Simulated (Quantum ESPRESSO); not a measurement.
**Mo2C under changes of volume**

One of the cells (12.507 Å³/atom); the others are scaled copies at fixed shape and fractional positions:

```
CELL_PARAMETERS angstrom
3.05605 0.00000 0.00000
-1.52802 2.64662 0.00000
0.00000 0.00000 4.63896
ATOMIC_POSITIONS crystal
Mo 0.66667 0.33333 0.75023
Mo 0.33333 0.66667 0.24977
C 0.00000 0.00000 0.50000
```

The cell comes from a database or a generator and needn't be the stable form of this composition.

```yaml
Program: Quantum ESPRESSO 7.5
Functional: LDA
Potentials_or_basis: GBRV 1.5 LDA
Cutoff: 612 eV
Density_cutoff: 4898 eV
k_mesh: 10 × 10 × 6
Occupations: fermi-dirac, width 0.05 eV
Spin: no spin polarisation
```

```csv
volume (Å³/atom),energy over the lowest point (meV/atom),pressure (GPa)
11.757,9.04,9.2
12.007,0.00,1.6
12.257,2.10,-5.1
12.507,?,?
12.757,35.20,-16.5
13.007,64.19,-21.4
13.257,100.35,-25.7
```

What does the run at 12.507 Å³/atom give?

Energy over the lowest point 14.18 meV/atom; pressure -11.1 GPa.

Worked out: A Birch-Murnaghan fit of order 3 (a polynomial in V^(-2/3)) to the other rows has its minimum at 12.08 Å³/atom with B0 = V·E''(V) = 334 GPa and B' = 4.4 at fixed shape and positions, which overstates the stiffness. It gives 14.19 meV/atom at 12.507 Å³/atom, against the run's 14.18, and -dE/dV = -10.7 GPa, against -11.1.

Energies are extrapolated to zero smearing.

Cost: 7 timed runs behind this (LDA single point; inputs of 3 atoms) needed 9 to 11 s of wall time each (median 9.7 s), on 2 MPI ranks of Intel Xeon 6975P-C (Granite Rapids). Launch command: `OMP_NUM_THREADS=1 mpirun -n 2 pw.x -nk 2 -in pw.in > pw.out`. The hosts were shared with other jobs, which can slow a run.
